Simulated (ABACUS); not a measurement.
# Ni (Fm-3m) in ABACUS: further runs

The runs below take Ni through single point, relaxation of cell and atoms, with WC.

Everything below comes from runs of ABACUS 3.10.1. Logs are shortened: lines on timing, memory, paths and dates and some standing lists are left out, and cuts for length are marked.

**1. The crystal as given**

It takes space group Fm-3m (No. 225, cubic). Conventional cell: a = 3.475 Å, b = 3.475 Å, c = 3.475 Å, α = 90.00°, β = 90.00°, γ = 90.00°. Ni (site symmetry m-3m) has 12 Ni at 2.46 Å as nearest neighbours.

**2. Single point, WC, collinear spin, ferromagnetic start**

Contents of run_abacus.py:

```python
"""ABACUS run from a structure file: ASE reads it, the script writes STRU, KPT and INPUT."""
import re
import subprocess
from ase.io import read
from ase.units import Bohr

atoms = read("POSCAR")
atoms = atoms[(-atoms.numbers).argsort(kind="stable")]  # ABACUS lists atoms element by element
pseudo = {'Ni': 'ni_pbe_v1.4.uspp.F.UPF'}
orbital = {}
magmoms = [1.0]
kmesh = [10, 10, 10]
params = {
    'suffix': 'Ni',
    'calculation': 'scf',
    'basis_type': 'pw',
    'pseudo_dir': './',
    'symmetry': 1,
    'dft_functional': 'wc',
    'ecutwfc': 40,
    'pseudo_rcut': 10,
    'nspin': 2,
    'nbands': 20,
    'ks_solver': 'dav',
    'smearing_method': 'fd',
    'smearing_sigma': 0.00367493,
    'scf_thr': 1e-08,
    'scf_nmax': 100,
    'mixing_type': 'broyden',
    'mixing_beta': 0.4,
    'cal_force': 1,
    'cal_stress': 1,
    'ecutrho': 320,
    'out_chg': 1,
    'kpar': 4,
}

symbols = atoms.get_chemical_symbols()
elements = list(dict.fromkeys(symbols))
lines = ["ATOMIC_SPECIES"] + [f"{e} {atoms.get_masses()[symbols.index(e)]:.4f} {pseudo[e]}" for e in elements]
if orbital:
    lines += ["", "NUMERICAL_ORBITAL"] + [orbital[e] for e in elements]
lines += ["", "LATTICE_CONSTANT", f"{1 / Bohr:.10f}", "", "LATTICE_VECTORS"]
lines += [" ".join(f"{x:.10f}" for x in v) for v in atoms.cell]
lines += ["", "ATOMIC_POSITIONS", "Direct"]
for e in elements:
    lines += ["", e, "0.0", str(symbols.count(e))]
    for i, p in enumerate(atoms.get_scaled_positions(wrap=False)):
        if symbols[i] == e:
            mag = "" if magmoms is None else " mag " + " ".join(str(x) for x in (magmoms[i] if isinstance(magmoms[i], list) else [magmoms[i]]))
            lines.append(" ".join(f"{x:.10f}" for x in p) + " 1 1 1" + mag)
open("STRU", "w").write("\n".join(lines) + "\n")
open("KPT", "w").write("K_POINTS\n0\nGamma\n%d %d %d 0 0 0\n" % tuple(kmesh))
open("INPUT", "w").write("INPUT_PARAMETERS\n" + "".join(f"{k:<20s}{v}\n" for k, v in params.items()))

done = subprocess.run(['mpirun', '-np', '4', 'abacus'])
if done.returncode:
    raise SystemExit(done.returncode)
log = open("OUT.Ni/running_scf.log").read()
print("final energy (eV):", re.findall(r"FINAL_ETOT_IS (\S+)", log))
```

Contents of POSCAR:

```
Ni
1.0
    0.0000000000      1.7375729330      1.7375729330
    1.7375729330      0.0000000000      1.7375729330
    1.7375729330      1.7375729330      0.0000000000
Ni
1
Direct
    0.0000000000      0.0000000000      0.0000000000
```

Potentials or basis: GBRV ultrasoft 1.5 PBE, plane waves.

Run with:

```console
$ OMP_NUM_THREADS=1 python run_abacus.py > log
```

running log:

```text
ABACUS v3.10.1

               Atomic-orbital Based Ab-initio Computation at UStc

 ------------------------------------------------------------------------------------

 READING GENERAL INFORMATION
                           global_out_dir = OUT.Ni/
                           global_in_card = INPUT
                               pseudo_dir = ./
                              orbital_dir =
                                    DSIZE = 4
                                    GSIZE = 1

 READING UNITCELL INFORMATION
                                    ntype = 1
                  lattice constant (Bohr) = 1.88973
              lattice constant (Angstrom) = 1

 READING ATOM TYPE 1
                               atom label = Ni
                      L=0, number of zeta = 1
                      L=1, number of zeta = 1
                      L=2, number of zeta = 1
             number of atom for this type = 1
               magnetization of element 1 = 1

                        TOTAL ATOM NUMBER = 1
DIRECT COORDINATES
    atom                   x                   y                   z     mag                  vx                  vy                  vz
taud_Ni1            0.0000000000        0.0000000000        0.0000000000  1.0000        0.0000000000        0.0000000000        0.0000000000

                          Volume (Bohr^3) = 70.8037
                             Volume (A^3) = 10.492

 Lattice vectors: (Cartesian coordinate: in unit of a_0)
                   +0            +1.73757            +1.73757
             +1.73757                  +0            +1.73757
             +1.73757            +1.73757                  +0
 Reciprocal vectors: (Cartesian coordinate: in unit of 2 pi/a_0)
            -0.287758           +0.287758           +0.287758
            +0.287758           -0.287758           +0.287758
            +0.287758           +0.287758           -0.287758
 The esolver type has been set to : ksdft_pw

                PAO radial cut off (Bohr) = 10

 Read in pseudopotential file is ni_pbe_v1.4.uspp.F.UPF
                     pseudopotential type = US
          exchange-correlation functional = PBE
                 nonlocal core correction = 1
                        valence electrons = 18
                                     lmax = 2
                           number of zeta = 5
                     number of projectors = 6
                           L of projector = 0
                           L of projector = 0
                           L of projector = 1
                           L of projector = 1
                           L of projector = 2
                           L of projector = 2
 XC functional updated to : wc
          exchange-correlation functional = WC
     initial pseudo atomic orbital number = 13
 The readin total magnetization is 1

 SETUP THE ELECTRONS NUMBER
            electron number of element Ni = 18
      total electron number of element Ni = 18
            AUTOSET number of electrons:  = 18
                           occupied bands = 9
                                   NBANDS = 20
[... 140 lines left out ...]
[... stars of the k points ...]
                             nks(nspin=2) = 24
                          nkstot(nspin=2) = 94

[... K-POINTS CARTESIAN COORDINATES: 24 rows ...]

[... K-POINTS DIRECT COORDINATES: 24 rows ...]

 SETUP PLANE WAVES FOR WAVE FUNCTIONS
     energy cutoff for wavefunc (unit:Ry) = 40
              fft grid for wave functions = [ 20, 20, 20 ]
                    number of plane waves = 411
                         number of sticks = 73

 PARALLEL PW FOR WAVE FUNCTIONS
     PROC   COLUMNS(POT)             PW
        1             73            411
 --------------- sum -------------------
        1             73            411

 SETUP NONLOCAL PSEUDOPOTENTIALS IN PLANE WAVE BASIS
 Ni non-local projectors:
 projector 1 L=0
 projector 2 L=0
 projector 3 L=1
 projector 4 L=1
 projector 5 L=2
 projector 6 L=2
      TOTAL NUMBER OF NONLOCAL PROJECTORS = 18

 Init Non-Local PseudoPotential table :
 Init Non-Local-Pseudopotential done.

                                     npwx = 311

 Make real space PAO into reciprocal space.
       max mesh points in Pseudopotential = 687
     dq(describe PAO in reciprocal space) = 0.01
                                    max q = 763

 number of pseudo atomic orbitals for Ni is 5
WARNING: norm of atomic wavefunction # 5 of atomic type Ni is 0.999994, renormalized

 -------------------------------------------
 SELF-CONSISTENT
 -------------------------------------------
                                 init_chg = atomic

 PW ALGORITHM --------------- ION=   1  ELEC=   1--------------------------------

          total magnetism (Bohr mag/cell) = 0.102049
       absolute magnetism (Bohr mag/cell) = 0.146861
                        nelec for spin up = 9.05102
                      nelec for spin down = 8.94898
[... 177 lines left out ...]
 Density error is 7.83486626938e-09
                          Error Threshold = 1.24242668962e-10
----------------------------------------------------------
     Energy           Rydberg                 eV
----------------------------------------------------------
 E_KohnSham     -341.9986109529      -4653.1298170442
 E_KS(sigma->0) -341.9976791000      -4653.1171385358
 E_Harris       -341.9982472812      -4653.1248690371
 E_band         -20.7538810409       -282.3710377700
 E_one_elec     -186.0371129594      -2531.1647757178
 E_Hartree      104.3808179864       1420.1738865162
 E_xc           -34.1369213021       -464.4566418865
 E_Ewald        -226.2035309720      -3077.6569289393
 E_entropy(-TS) -0.0018637057        -0.0253570169
 E_descf        0.0000000000         0.0000000000
 E_exx          0.0000000000         0.0000000000
 E_Fermi        1.3365679169         18.1849394338
----------------------------------------------------------

 charge density convergence is achieved
 final etot is -4653.129817 eV
 EFERMI = 18.184939434 eV

 STATE ENERGY(eV) AND OCCUPATIONS    NSPIN == 2
SPIN UP :
 1/12 kpoint (Cartesian) = 0.0000 0.0000 0.0000 (307 pws)
       1       -84.8492     0.00100000
       2       -45.1303     0.00100000
       3       -45.1303     0.00100000
       4       -45.1303     0.00100000
       5        8.61418     0.00100000
       6        16.1566     0.00100000
[... 122 lines left out ...]
      19        65.4284        0.00000
      20        67.4111        0.00000

[... levels at 18 further k points ...]

------------------------------------------------------------------------------------------
 TOTAL-FORCE (eV/Angstrom)
------------------------------------------------------------------------------------------
                       Ni1         0.0000000000         0.0000000000         0.0000000000
------------------------------------------------------------------------------------------

----------------------------------------------------------------
 TOTAL-STRESS (KBAR)
----------------------------------------------------------------
      -354.9134395210        -0.0000000000         0.0000000000
         0.0000000000      -354.9134395210        -0.0000000000
         0.0000000000        -0.0000000000      -354.9134395210
----------------------------------------------------------------
 TOTAL-PRESSURE: -354.913440 KBAR

 --------------------------------------------
 !FINAL_ETOT_IS -4653.1298170442396440 eV
 --------------------------------------------
```

INPUT:

```text
INPUT_PARAMETERS
suffix              Ni
calculation         scf
basis_type          pw
pseudo_dir          ./
symmetry            1
dft_functional      wc
ecutwfc             40
pseudo_rcut         10
nspin               2
nbands              20
ks_solver           dav
smearing_method     fd
smearing_sigma      0.00367493
scf_thr             1e-08
scf_nmax            100
mixing_type         broyden
mixing_beta         0.4
cal_force           1
cal_stress          1
ecutrho             320
out_chg             1
kpar                4
```

Run time: 5.3 s. Hardware: 4 MPI ranks of Intel Xeon Platinum 8488C (Sapphire Rapids), shared host; peak memory 0.32 GiB.

Results:

```
Free energy            : -4653.1298 eV
Pressure               : -35.5 GPa
Band gap on the k mesh : none (metal or under the smearing width)
Net moment             : 0.00 μB per cell
Absolute moment        : 0.00 μB per cell
```

Caveat: the pressure on the cell as given is tens of GPa; the potentials were made for another functional, which shifts forces and pressure.

**3. Relaxation of cell and atoms, WC, collinear spin, ferromagnetic start**

Contents of INPUT:

```
INPUT_PARAMETERS
suffix              Ni
calculation         cell-relax
basis_type          pw
pseudo_dir          ./
symmetry            1
dft_functional      wc
ecutwfc             40
pseudo_rcut         10
nspin               2
nbands              14
ks_solver           dav
smearing_method     fd
smearing_sigma      0.00367493
scf_thr             1e-08
scf_nmax            100
mixing_type         broyden
mixing_beta         0.4
cal_force           1
cal_stress          1
ecutrho             320
relax_nmax          60
force_thr_ev        0.005
relax_method        cg
out_stru            1
stress_thr          0.2
kpar                4
```

Contents of STRU:

```
ATOMIC_SPECIES
Ni 58.6934 ni_pbe_v1.4.uspp.F.UPF

LATTICE_CONSTANT
4.6436225084

LATTICE_VECTORS
0.0000000000 0.7071067812 0.7071067812
0.7071067812 0.0000000000 0.7071067812
0.7071067812 0.7071067812 0.0000000000

ATOMIC_POSITIONS
Cartesian

Ni
0.0
1
0.0000000000 0.0000000000 0.0000000000 1 1 1 mag 1
```

Contents of KPT:

```
K_POINTS
0
Gamma
10 10 10 0 0 0
```

Potentials or basis: GBRV ultrasoft 1.5 PBE, plane waves.

Run with:

```console
$ OMP_NUM_THREADS=1 mpirun -np 4 abacus > log
```

Run time: 51 s. Hardware: 4 MPI ranks of Intel Xeon Platinum 8488C (Sapphire Rapids), shared host; peak memory 0.36 GiB.

Results (log left out):

* Free energy: -4653.3210 eV
* Relaxed volume: 9.37 Å³/atom
* Relaxed cell: a = 2.367 Å, b = 2.367 Å, c = 2.367 Å, α = 60.00°, β = 60.00°, γ = 60.00°
* Space group after relaxing (to 0.05 Å): Fm-3m (No. 225)
* Energy gained by relaxing: 191.2 meV/atom
* Ionic steps: 24
* Pressure after relaxing: 0.0 GPa
* Band gap on the k mesh: none (metal or under the smearing width)
* Net moment: -0.74 μB per cell
* Absolute moment: 0.80 μB per cell

Step by step:
```csv
step,energy change (eV),largest force (eV/Å),pressure (GPa),volume (Å³)
1,0.0000,0.0000,-35.53,10.49
2,0.6293,0.0000,153.71,7.24
3,-0.1911,0.0000,1.08,9.35
4,-0.1911,0.0000,0.82,9.35
5,-0.1911,0.0000,-1.67,9.41
6,-0.1912,0.0000,-0.04,9.38
7,-0.1912,0.0000,-0.12,9.38
8,-0.1912,0.0000,0.50,9.37
9,-0.1912,0.0000,0.03,9.37
10,-0.1912,0.0000,0.25,9.37
11,-0.1912,0.0000,0.80,9.37
12,-0.1912,0.0000,0.30,9.37
13,-0.1912,0.0000,0.24,9.37
14,-0.1912,0.0000,0.40,9.37
15,-0.1912,0.0000,0.25,9.37
16,-0.1912,0.0000,0.63,9.37
17,-0.1912,0.0000,0.26,9.37
18,-0.1912,0.0000,0.22,9.37
19,-0.1912,0.0000,0.47,9.37
20,-0.1912,0.0000,0.25,9.37
21,-0.1912,0.0000,-0.25,9.37
22,-0.1912,0.0000,0.21,9.37
23,-0.1912,0.0000,0.25,9.37
24,-0.1912,0.0000,-0.02,9.37
```

Final structure:
```xyz
1
Lattice="0.0000 1.6735 1.6735 1.6735 0.0000 1.6735 1.6735 1.6735 0.0000" Properties=species:S:1:pos:R:3 pbc="T T T"
Ni    0.0000    0.0000    0.0000
```

Levels at points of the mesh, in eV from the Fermi level:
Spin up:
```tsv
k point	band 6	band 7	band 8	band 9	band 10
(0.00, 0.00, 0.00)	-2.18	-2.18	-2.18	-0.74	-0.74
(0.50, 0.50, 0.50)	-2.27	-2.27	-1.02	0.24	0.24
(0.50, 0.50, 0.00)	-4.63	0.21	0.49	0.49	2.14
```
Spin down:
| k point | band 6 | band 7 | band 8 | band 9 | band 10 |
| --- | --- | --- | --- | --- | --- |
| (0.00, 0.00, 0.00) | -3.04 | -3.04 | -3.04 | -1.59 | -1.59 |
| (0.50, 0.50, 0.50) | -3.06 | -3.06 | -1.10 | -0.70 | -0.70 |
| (0.50, 0.50, 0.00) | -5.32 | -0.68 | -0.50 | -0.50 | 2.04 |

Caveat: the potentials were made for another functional, which shifts forces and pressure.
